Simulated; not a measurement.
# ZnPt: what the smearing changes

One table from this session's results is given with a row withheld; the runs are named, their logs left out.

Program: an electronic-structure code. Level of theory: DFT, PBE, all-electron LAPW, scalar-relativistic. These are calculated values, not measurements.

## The starting structure

Symmetry: P4/mmm, No. 123, tetragonal system. The conventional cell has a = 2.864 Å, b = 2.864 Å, c = 3.510 Å, α = 90.00°, β = 90.00°, γ = 90.00°. Zn (site symmetry 4/mmm) is surrounded by 8 Pt at 2.68 Å and 4 Zn at 2.86 Å. Pt (site symmetry 4/mmm) has 8 Zn at 2.68 Å and 4 Pt at 2.86 Å in its first shell of neighbours.

Structure file:

```cif
data_structure
_symmetry_space_group_name_H-M 'P 1'
_symmetry_Int_Tables_number 1
_cell_length_a 2.8640
_cell_length_b 2.8640
_cell_length_c 3.5100
_cell_angle_alpha 90.000
_cell_angle_beta 90.000
_cell_angle_gamma 90.000
_cell_volume 28.79
loop_
_atom_site_label
_atom_site_type_symbol
_atom_site_fract_x
_atom_site_fract_y
_atom_site_fract_z
_atom_site_occupancy
Zn1 Zn 0.50000 0.50000 0.50000 1
Pt1 Pt 0.00000 0.00000 0.00000 1
```

The cell comes from a crystallographic database entry that wasn't checked; take it as a given geometry, which may be far from equilibrium.

Atoms are numbered in the order of the input: Zn1, Pt2.

Set-up of the first run:

Input file input.yaml:

```yaml
crystal:
  lattice:
    - [2.864, 0.0, 0.0]
    - [0.0, 2.864, 0.0]
    - [0.0, 0.0, 3.51]
  atoms:
    - { symbol: Zn, position: [0.5, 0.5, 0.5] }
    - { symbol: Pt, position: [0.0, 0.0, 0.0] }
kpoints:
  mp_grid: { grid: [11, 11, 9] }
scf:
  occupations: { method: methfessel_paxton, width: 0.2 }
hamiltonian:
  xc: pbe
  pseudopotentials: { kind: all_electron, lapw: { basis_error: 0.00025 } }
output:
  forces: true
  stress: true
  eigenvalues: true
```

The run is started by

```sh
$ dft run input.yaml --threads 1 --pin off --max-ram 2048MiB --backend cpu --events-out ev --progress --plain --runs-dir out
```

Among the steps run: With Methfessel–Paxton smearing of 0.2 eV; With cold smearing of 0.15 eV; With Gaussian smearing of 0.05 eV; With Fermi–Dirac smearing of 0.28 eV; With tetrahedron filling.

One of the session's tables, all rows but one given; the rest of the session is left out.

```
                            smearing  energy from the first row (meV/atom)
Methfessel–Paxton smearing of 0.2 eV                                  0.00
            cold smearing of 0.15 eV                                  0.37
        Gaussian smearing of 0.05 eV                                  0.00
     Fermi–Dirac smearing of 0.28 eV                                  1.43
                 tetrahedron filling                                     ?
```

**Question.** Estimate the row for tetrahedron filling.

The run gave: energy from the first row (meV/atom): -0.17. In the column «energy from the first row (meV/atom)» it is the lowest.

Energies are those extrapolated to zero smearing.

To keep in mind: Warnings in the runs' records: tetrahedron derivatives may miss energy slope, band table not solved further.

Cost: 5 timed runs behind this (inputs of 2 atoms) took 20 to 24 s of wall time each (median 20 s), on one thread of Intel Xeon 6975P-C (Granite Rapids). The hosts were shared, so the times are rough. The program was a development build.
